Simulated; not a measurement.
What strain does to Rb₂Te (Fm-3m)

Rb₂Te (Fm-3m) from a database of computed structures, relaxed with r2SCAN. The symmetry is Fm-3m (No. 225, cubic); a = 8.552 Å in the conventional setting, 52.13 Å³ an atom. Rb has 4 Te at 3.70 Å; Te has 8 Rb at 3.70 Å.

The axes x, y and z are those of this cell:
```
Rb Te
1.0
     0.00000    4.27615    4.27615
     4.27615    0.00000    4.27615
     4.27615    4.27615    0.00000
Rb Te
2 1
Direct
  0.25000 0.25000 0.25000
  0.75000 0.75000 0.75000
  0.00000 0.00000 0.00000
```

Unstrained: With PBE the valence top lies at X and the conduction bottom at Γ, 1.915 eV higher; the smallest vertical gap, at Γ, is 2.116 eV. With r2SCAN the valence top lies at X and the conduction bottom at Γ, 2.292 eV higher; the smallest vertical gap, at Γ, is 2.489 eV. The HSE06 gap is indirect, 2.661 eV (X to Γ), below the direct gap of 2.856 eV at Γ. Meshes: PBE 6×6×6, r2SCAN 6×6×6, HSE06 4×4×4. Strains are changes of length per length. After each strain the atoms were relaxed again with r2SCAN in this cell and within any symmetry left, so distortions that break it or need a larger cell weren't tested; points keep the names that they have in the unstrained zone. (Simulation; spin polarisation is off.)

Changes of the least gap in eV (an overlap counts as a negative gap):
```tsv
strain	volume change (%)	space group	PBE	r2SCAN	HSE06	energy rise, r2SCAN (meV/atom)
uniaxial -0.67 % along x	-0.7	I4/mmm	+0.007	+0.007	+0.008	0.2
isotropic +2.42 % on every length	+7.4	Fm-3m	-0.122	-0.120	-0.140	9.8
epitaxial -1.96 % in the xy plane, free normal strain +1.71 %	-2.2	I4/mmm	+0.008	+0.008	+0.011	2.8
biaxial +2.12 % in x and y, z held	+4.3	I4/mmm	-0.087	-0.085	-0.097	4.0
```

Uniaxial -0.67 % along x, other directions held. HSE06: the gap goes from 2.661 to 2.669 eV (+0.008 eV). Stress change with r2SCAN, compression positive: xx +0.14, yy +0.06, zz +0.06 GPa.

Isotropic +2.42 % on every length. HSE06: the gap goes from 2.661 to 2.521 eV (-0.140 eV). Stress change with r2SCAN, compression positive: xx -0.76, yy -0.76, zz -0.76 GPa. For HSE06, dE_g/d ln V = -2.0 eV over this step.

Epitaxial -1.96 % in the xy plane, free normal strain +1.71 %. HSE06: the gap goes from 2.661 to 2.672 eV (+0.011 eV); the X points, equivalent before, split by 34 meV, and the valence top lies at those like (1/2, 1/2, 0). Stress change with r2SCAN, compression positive: xx +0.43, yy +0.43, zz 0.00 GPa.

Biaxial +2.12 % in x and y, z held. HSE06: the gap goes from 2.661 to 2.564 eV (-0.097 eV). Stress change with r2SCAN, compression positive: xx -0.56, yy -0.56, zz -0.32 GPa.

No spin-orbit coupling is included; it can move band edges with weight on the heavy atoms by tenths of an eV.

The meshes of the hybrids are coarse, so their gaps aren't converged to the digits shown.

Wall times with 3 atoms in the input: PBE single point (5 runs), 1.2 to 2 s each; r2SCAN single point (5 runs), 2.9 to 5 s each; HSE06 single point (5 runs), 39 to 51 s each. They ran on 4 threads of Arm Neoverse V1. Launch command: `dft run input.yaml --threads 4 --pin off --max-ram 4608MiB --backend cpu --events-out ev --progress --plain --runs-dir out`. Each time covers all that its run computed. The hosts were shared with other jobs. The program was a development build.
